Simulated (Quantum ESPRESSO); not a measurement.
# MgTe (F-43m) in Quantum ESPRESSO: notebook

The runs below take MgTe through single point, with PBE.

Program: Quantum ESPRESSO 7.5. These are calculated values, not measurements. Logs are shortened: lines on timing, memory, paths and dates and some standing lists are left out, and cuts for length are marked.

**1. The crystal as given**

It takes space group F-43m (No. 216, cubic). Conventional cell: a = 6.464 Å, b = 6.464 Å, c = 6.464 Å, α = 90.00°, β = 90.00°, γ = 90.00°. Te (site symmetry -43m) is surrounded by 4 Mg at 2.80 Å. Mg (site symmetry -43m) has 4 Te at 2.80 Å as nearest neighbours.

The cell comes from a database or a generator and needn't be the stable form of this composition.

**2. Single point, PBE (atoms moved at random, drawn with an rms of 0.05 Å)**

File pw.in:

```
&CONTROL
  calculation = 'scf'
  prefix = 'pwscf'
  outdir = './tmp'
  pseudo_dir = './pseudo'
  tprnfor = .true.
  tstress = .true.
  disk_io = 'nowf'
/
&SYSTEM
  ibrav = 0
  nat = 2
  ntyp = 2
  ecutwfc = 86
  nbnd = 25
  input_dft = 'pbe'
  occupations = 'smearing'
  smearing = 'fd'
  degauss = 0.00367493
/
&ELECTRONS
  conv_thr = 4d-10
  electron_maxstep = 120
  mixing_beta = 0.5
/
ATOMIC_SPECIES
Te   127.6000 Te.upf
Mg    24.3050 Mg.upf
CELL_PARAMETERS angstrom
   0.0000000000    3.2319988239    3.2319988239
   3.2319988239    0.0000000000    3.2319988239
   3.2319988239    3.2319988239    0.0000000000
ATOMIC_POSITIONS crystal
Te     0.2466460000    0.2529200000    0.2459850000
Mg     0.0105920000   -0.0214630000    0.0092450000
K_POINTS automatic
2 2 2 0 0 0
```

Potentials or basis: PseudoDojo 0.4.1 SR LDA stringent.

Command:

```console
OMP_NUM_THREADS=1 mpirun -n 2 pw.x -in pw.in > pw.out
```

pw.out:

```text
This program is part of the open-source Quantum ESPRESSO suite
     for quantum simulation of materials; please cite
         "P. Giannozzi et al., J. Phys.:Condens. Matter 21 395502 (2009);
         "P. Giannozzi et al., J. Phys.:Condens. Matter 29 465901 (2017);
         "P. Giannozzi et al., J. Chem. Phys. 152 154105 (2020);
     in publications or presentations arising from this work. More details at

     IMPORTANT: XC functional enforced from input :
     Exchange-correlation= PBE
                           (   1   4   3   4   0   0   0)
     Any further DFT definition will be discarded
     Please, verify this is what you really want

     Subspace diagonalization in iterative solution of the eigenvalue problem:
     a serial algorithm will be used

     --------------------
     sticks:   dense  smooth     PW     G-vecs:    dense   smooth      PW
     Min         888     888    249                24614    24614    3619
     Max         889     889    250                24615    24615    3620
     Sum        1777    1777    499                49229    49229    7239

     Using Slab Decomposition

     bravais-lattice index     =            0
     lattice parameter (alat)  =       8.6374  a.u.
     unit-cell volume          =     455.6592 (a.u.)^3
     number of atoms/cell      =            2
     number of atomic types    =            2
     number of electrons       =        34.00
     number of Kohn-Sham states=           25
     kinetic-energy cutoff     =      86.0000  Ry
     charge density cutoff     =     344.0000  Ry
     scf convergence threshold =      4.0E-10
     mixing beta               =       0.5000
     number of iterations used =            8  plain     mixing
     Exchange-correlation= PBE
                           (   1   4   3   4   0   0   0)

     celldm(1)=   8.637440  celldm(2)=   0.000000  celldm(3)=   0.000000
     celldm(4)=   0.000000  celldm(5)=   0.000000  celldm(6)=   0.000000

     crystal axes: (cart. coord. in units of alat)
               a(1) = (   0.000000   0.707107   0.707107 )
               a(2) = (   0.707107   0.000000   0.707107 )
               a(3) = (   0.707107   0.707107   0.000000 )

     reciprocal axes: (cart. coord. in units 2 pi/alat)
               b(1) = ( -0.707107  0.707107  0.707107 )
               b(2) = (  0.707107 -0.707107  0.707107 )
               b(3) = (  0.707107  0.707107 -0.707107 )

     PseudoPot. # 1 for Te read from file:
     Te.upf
     Pseudo is Norm-conserving + core correction, Zval = 24.0
     Generated using ONCVPSP code by D. R. Hamann
     Using radial grid of 1278 points,  6 beta functions with:
                l(1) =   0
                l(2) =   0
                l(3) =   1
                l(4) =   1
                l(5) =   2
                l(6) =   2

     PseudoPot. # 2 for Mg read from file:
     Mg.upf
     Pseudo is Norm-conserving, Zval = 10.0
     Generated using ONCVPSP code by D. R. Hamann
     Using radial grid of 1510 points,  4 beta functions with:
                l(1) =   0
                l(2) =   0
                l(3) =   1
                l(4) =   1

     atomic species   valence    mass     pseudopotential
     Te               24.00   127.60000     Te( 1.00)
     Mg               10.00    24.30500     Mg( 1.00)

     No symmetry found

   Cartesian axes

     site n.     atom                  positions (alat units)
         1        Te     tau(   1) = (   0.3527791   0.3483427   0.3532465  )
         2        Mg     tau(   2) = (  -0.0086394   0.0140269  -0.0076870  )

     number of k points=     8  Fermi-Dirac smearing, width (Ry)=  0.0037
                       cart. coord. in units 2pi/alat
        k(    1) = (   0.0000000   0.0000000   0.0000000), wk =   0.2500000
        k(    2) = (  -0.3535534  -0.3535534   0.3535534), wk =   0.2500000
        k(    3) = (  -0.7071068   0.0000000   0.0000000), wk =   0.2500000
        k(    4) = (   0.3535534   0.3535534   0.3535534), wk =   0.2500000
        k(    5) = (   0.3535534  -0.3535534  -0.3535534), wk =   0.2500000
        k(    6) = (  -0.3535534   0.3535534  -0.3535534), wk =   0.2500000
        k(    7) = (   0.0000000  -0.7071068   0.0000000), wk =   0.2500000
        k(    8) = (   0.0000000   0.0000000  -0.7071068), wk =   0.2500000

     Dense  grid:    49229 G-vectors     FFT dimensions: (  54,  54,  54)

     Initial potential from superposition of free atoms

     starting charge      33.9991, renormalised to      34.0000
     Starting wfcs are   18 randomized atomic wfcs +    7 random wfcs

     Self-consistent Calculation

     iteration #  1     ecut=    86.00 Ry     beta= 0.50
     Davidson diagonalization with overlap
     ethr =  1.00E-02,  avg # of iterations =  6.1

     Threshold (ethr) on eigenvalues was too large:
     Diagonalizing with lowered threshold

     Davidson diagonalization with overlap
     ethr =  2.64E-04,  avg # of iterations =  3.2

     total energy              =    -681.73635052 Ry
     estimated scf accuracy    <       0.09033823 Ry

     iteration #  2     ecut=    86.00 Ry     beta= 0.50
     Davidson diagonalization with overlap
     ethr =  2.66E-04,  avg # of iterations =  3.1

     total energy              =    -681.74968765 Ry
     estimated scf accuracy    <       0.00732582 Ry

     iteration #  3     ecut=    86.00 Ry     beta= 0.50
     Davidson diagonalization with overlap
     ethr =  2.15E-05,  avg # of iterations =  5.1

     total energy              =    -681.75036865 Ry
     estimated scf accuracy    <       0.00134040 Ry

     iteration #  4     ecut=    86.00 Ry     beta= 0.50
     Davidson diagonalization with overlap
     ethr =  3.94E-06,  avg # of iterations =  3.1

     total energy              =    -681.75046018 Ry
     estimated scf accuracy    <       0.00003781 Ry

     iteration #  5     ecut=    86.00 Ry     beta= 0.50
     Davidson diagonalization with overlap
     ethr =  1.11E-07,  avg # of iterations =  2.5

     total energy              =    -681.75046728 Ry
     estimated scf accuracy    <       0.00000349 Ry

     iteration #  6     ecut=    86.00 Ry     beta= 0.50
     Davidson diagonalization with overlap
     ethr =  1.03E-08,  avg # of iterations =  2.0

     total energy              =    -681.75046846 Ry
     estimated scf accuracy    <       0.00000026 Ry

     iteration #  7     ecut=    86.00 Ry     beta= 0.50
     Davidson diagonalization with overlap
     ethr =  7.61E-10,  avg # of iterations =  2.0

     total energy              =    -681.75046851 Ry
     estimated scf accuracy    <          8.3E-09 Ry

     iteration #  8     ecut=    86.00 Ry     beta= 0.50
     Davidson diagonalization with overlap
     ethr =  2.43E-11,  avg # of iterations =  2.0

     total energy              =    -681.75046852 Ry
     estimated scf accuracy    <          2.7E-09 Ry

     iteration #  9     ecut=    86.00 Ry     beta= 0.50
     Davidson diagonalization with overlap
     ethr =  7.87E-12,  avg # of iterations =  2.0

     End of self-consistent calculation

          k = 0.0000 0.0000 0.0000 (  6183 PWs)   bands (ev):

  -151.9346-102.1116-102.1060-102.1033 -69.8854 -37.4747 -37.4690 -37.4561
   -29.5253 -29.5200 -29.5141 -29.5081 -29.5062  -4.8484   5.1402   5.3059
     5.3786   7.6524  10.5451  10.5632  10.6380  13.7908  13.8035  13.9687
    15.4411

          k =-0.3536-0.3536 0.3536 (  6164 PWs)   bands (ev):

  -151.9346-102.1116-102.1060-102.1033 -69.8854 -37.4749 -37.4691 -37.4561
   -29.5247 -29.5196 -29.5134 -29.5076 -29.5056  -4.2473   2.0610   4.7306
     4.9109   8.3703  10.5120  10.7464  12.5893  15.0241  15.8380  16.0406
    16.1193

          k =-0.7071 0.0000 0.0000 (  6130 PWs)   bands (ev):

  -151.9346-102.1116-102.1060-102.1033 -69.8854 -37.4749 -37.4691 -37.4562
   -29.5244 -29.5186 -29.5131 -29.5071 -29.5048  -4.0308   2.1688   4.0403
     4.0911   8.0093   8.7164  14.8106  14.8433  15.1189  16.5531  16.6357
    17.0528

          k = 0.3536 0.3536 0.3536 (  6164 PWs)   bands (ev):

  -151.9346-102.1116-102.1060-102.1033 -69.8854 -37.4748 -37.4691 -37.4562
   -29.5247 -29.5192 -29.5139 -29.5074 -29.5059  -4.2379   1.9880   4.7526
     4.9472   8.4060  10.5307  10.8041  12.6030  14.9844  15.8040  15.9903
    16.0266

          k = 0.3536-0.3536-0.3536 (  6164 PWs)   bands (ev):

  -151.9346-102.1116-102.1060-102.1033 -69.8854 -37.4749 -37.4691 -37.4561
   -29.5247 -29.5196 -29.5134 -29.5076 -29.5056  -4.2477   2.0642   4.7308
     4.9082   8.3689  10.5122  10.7429  12.5887  15.0256  15.8407  16.0407
    16.1231

          k =-0.3536 0.3536-0.3536 (  6164 PWs)   bands (ev):

  -151.9346-102.1116-102.1060-102.1033 -69.8854 -37.4748 -37.4690 -37.4562
   -29.5244 -29.5193 -29.5134 -29.5079 -29.5061  -4.2252   1.8928   4.8451
     4.9269   8.4630  10.6582  10.7742  12.6189  14.9181  15.8255  15.8990
    15.9585

          k = 0.0000-0.7071 0.0000 (  6130 PWs)   bands (ev):

  -151.9346-102.1116-102.1060-102.1033 -69.8854 -37.4748 -37.4692 -37.4562
   -29.5242 -29.5194 -29.5124 -29.5065 -29.5056  -4.0316   2.1783   3.9910
     4.1280   8.0028   8.7298  14.7861  14.8520  15.1184  16.5910  16.6339
    16.9416

          k = 0.0000 0.0000-0.7071 (  6130 PWs)   bands (ev):

  -151.9346-102.1116-102.1060-102.1033 -69.8854 -37.4749 -37.4691 -37.4562
   -29.5245 -29.5185 -29.5132 -29.5071 -29.5048  -4.0308   2.1685   4.0424
     4.0893   8.0095   8.7161  14.8113  14.8429  15.1189  16.5517  16.6364
    17.0564

     the Fermi energy is     6.5169 ev

!    total energy              =    -681.75046852 Ry
     estimated scf accuracy    <          7.3E-11 Ry
     smearing contrib. (-TS)   =      -0.00000000 Ry
     internal energy E=F+TS    =    -681.75046852 Ry

     The total energy is F=E-TS. E is the sum of the following terms:
     one-electron contribution =    -577.75148775 Ry
     hartree contribution      =     271.16887095 Ry
     xc contribution           =     -90.00968101 Ry
     ewald contribution        =    -285.15817071 Ry

     convergence has been achieved in   9 iterations

     Forces acting on atoms (cartesian axes, Ry/au):

     atom    1 type  1   force =    -0.00734351    0.01475383   -0.00711568
     atom    2 type  2   force =     0.00734351   -0.01475383    0.00711568

     Total force =     0.025386     Total SCF correction =     0.000006

     Computing stress (Cartesian axis) and pressure

          total   stress  (Ry/bohr**3)                   (kbar)     P=       17.91
   0.00012363  -0.00003135   0.00006705           18.19       -4.61        9.86
  -0.00003135   0.00011782  -0.00003260           -4.61       17.33       -4.80
   0.00006705  -0.00003260   0.00012376            9.86       -4.80       18.21

=------------------------------------------------------------------------------=
   JOB DONE.
=------------------------------------------------------------------------------=
```

Wall time 17 s (2 MPI ranks of Arm Neoverse V1, shared host); peak memory 0.14 GiB.

What came out:

```
Free energy            : -9275.6877 eV
Pressure               : 1.8 GPa
Largest force          : 0.462 eV/Å
Band gap on the k mesh : 2.27 eV, direct
```

Forces in eV/Å, atoms in the order of the input:
```
Te  -0.189  0.379 -0.183
Mg   0.189 -0.379  0.183
```

Stress tensor (GPa, compression positive):
```
 1.82 -0.46  0.99
-0.46  1.73 -0.48
 0.99 -0.48  1.82
```

Caveat: the k mesh is coarse (spacing up to 0.84 Å⁻¹), so the values aren't converged; the potentials were made for another functional, which shifts forces and pressure; spin-orbit coupling is left out, which moves the levels of the heavy elements. A k mesh can miss the band edges.

**3. Single point, PBE**

Edit pw.in of step 2 so:

```diff
@@ -13,3 +13,3 @@
   ntyp = 2
-  ecutwfc = 86
+  ecutwfc = 90
   nbnd = 25
@@ -33,5 +33,5 @@
 ATOMIC_POSITIONS crystal
-Te     0.2466460000    0.2529200000    0.2459850000
-Mg     0.0105920000   -0.0214630000    0.0092450000
+Te     0.2500000000    0.2500000000    0.2500000000
+Mg     0.0000000000    0.0000000000    0.0000000000
 K_POINTS automatic
-2 2 2 0 0 0
+4 4 4 0 0 0
```

Potentials or basis: PseudoDojo 0.4 SR PBEsol stringent.

Command:

```console
OMP_NUM_THREADS=1 mpirun -n 2 pw.x -nk 2 -in pw.in > pw.out
```

Wall time 15 s (2 MPI ranks of Arm Neoverse V1, shared host); peak memory 0.22 GiB.

Results (log left out):

```yaml
Free_energy: -9271.2484 eV
Pressure: 0.1 GPa
Band_gap_on_the_k_mesh: 2.41 eV, direct
```

Levels at points of the mesh, in eV from the valence-band top:
```
             k point  band 14  band 15  band 16  band 17  band 18  band 19  band 20  band 21
  (0.00, 0.00, 0.00)   -10.18     0.00     0.00     0.00     2.41     5.45     5.45     5.45
 (0.00, 0.00, -0.50)    -9.59    -3.21    -0.42    -0.42     3.21     5.52     5.52     7.36
(0.00, -0.50, -0.50)    -9.39    -3.04    -1.18    -1.18     2.85     3.54     9.63     9.63
```

Caveat: the k mesh is coarse (spacing up to 0.42 Å⁻¹), so the values aren't converged; the potentials were made for another functional, which shifts forces and pressure; spin-orbit coupling is left out, which moves the levels of the heavy elements. A k mesh can miss the band edges.
